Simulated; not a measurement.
Mn3Si: the effect of functional

The system is Mn3Si.

```xyz
4
Lattice="0.0000 2.9171 2.9171 2.9171 0.0000 2.9171 2.9171 2.9171 0.0000" Properties=species:S:1:pos:R:3 pbc="T T T"
Mn    4.3757    4.3757    4.3757
Mn    1.4586    1.4586    1.4586
Mn    2.9171    2.9171    2.9171
Si    0.0000    0.0000    0.0000
```

The cell isn't the ideal one: volume scaled by 1.06.

Alike in all runs:

| Property | Result |
| --- | --- |
| Program | unnamed code |
| Task | single point |
| Potentials or basis | all-electron LAPW, scalar-relativistic |
| Cutoff | 270 eV (chosen from the basis error) |
| Basis error allowed | 0.002 eV/atom |
| k mesh | 8 × 8 × 8 |
| Occupations | fermi-dirac, width 0.05 eV |
| Spin | collinear spin, ferromagnetic start |
| Starting moments | [4.0, 4.0, 4.0, 0.0] μB |

Question: One run gave: pressure -9.9 GPa; moment 0.97 μB. Which functional did it use?
A. r2SCAN
B. LDA
C. PBEsol

Answer: A.

```csv
functional,pressure (GPa),moment (μB)
LDA,-30.2,1.01
PBEsol,-23.9,1.00
r2SCAN,-9.9,0.97
```

Caveats: the starting moments weren't kept.

Wall time of the runs with 4 atoms in the input: LDA single point, 20 s; PBEsol single point, 21 s; r2SCAN single point, 4.6 min. They ran on 4 threads of Arm Neoverse V1. This isn't a like-for-like benchmark. The hosts were shared, so the times are rough. The program was a development build.
